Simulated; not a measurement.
# AgI: band structure with LDA

Crystal: AgI.

```xyz
2
Lattice="0.0000 3.0845 3.0845 3.0845 0.0000 3.0845 3.0845 3.0845 0.0000" Properties=species:S:1:pos:R:3 pbc="T T T"
I     3.0845    3.0845    3.0845
Ag    0.0000    0.0000    0.0000
```

Measurements of this composition are mostly on another form, of space group No. 229.

* Program: an electronic-structure code
* Task: band structure
* Functional: LDA
* Potentials or basis: all-electron LAPW, scalar-relativistic
* Cutoff: 196 eV (chosen from the basis error)
* Basis error allowed: 0.001 eV/atom
* k mesh: 8 × 8 × 8
* Occupations: fermi-dirac, width 0.05 eV
* Spin: no spin polarisation

```yaml
Pressure: -5.2 GPa
Band_gap_on_the_k_mesh: 0.52 eV, indirect (least direct gap 1.99 eV)
Band_gap_along_the_path: 0.52 eV, indirect (least direct gap 1.99 eV)
```

Levels at the corners of the path, in eV from the valence-band top:
| point | band 19 | band 20 | band 21 | band 22 | band 23 | band 24 | band 25 | band 26 |
| --- | --- | --- | --- | --- | --- | --- | --- | --- |
| Γ | -3.10 | -1.28 | -1.28 | -1.28 | 0.71 | 8.19 | 8.19 | 8.19 |
| X | -2.82 | -2.67 | -2.34 | -2.34 | 0.52 | 5.58 | 8.99 | 9.61 |
| W | -2.76 | -2.50 | -2.50 | -1.93 | 2.92 | 5.81 | 6.91 | 6.91 |
| K | -2.86 | -2.57 | -2.37 | -1.25 | 1.94 | 5.96 | 7.73 | 7.83 |
| Γ | -3.10 | -1.28 | -1.28 | -1.28 | 0.71 | 8.19 | 8.19 | 8.19 |
| L | -2.90 | -2.58 | 0.00 | 0.00 | 3.25 | 5.29 | 5.29 | 5.63 |
| U | -2.86 | -2.57 | -2.37 | -1.25 | 1.94 | 5.96 | 7.73 | 7.83 |
| W | -2.76 | -2.50 | -2.50 | -1.93 | 2.92 | 5.81 | 6.91 | 6.91 |

Wall time 18 s on 1 thread of Arm Neoverse V1, on a shared host, peak memory 0.29 GiB.

Caveat: spin-orbit coupling is left out, which moves the levels of the heavy elements. LDA gaps usually lie below the measured ones, often by a third to a half.
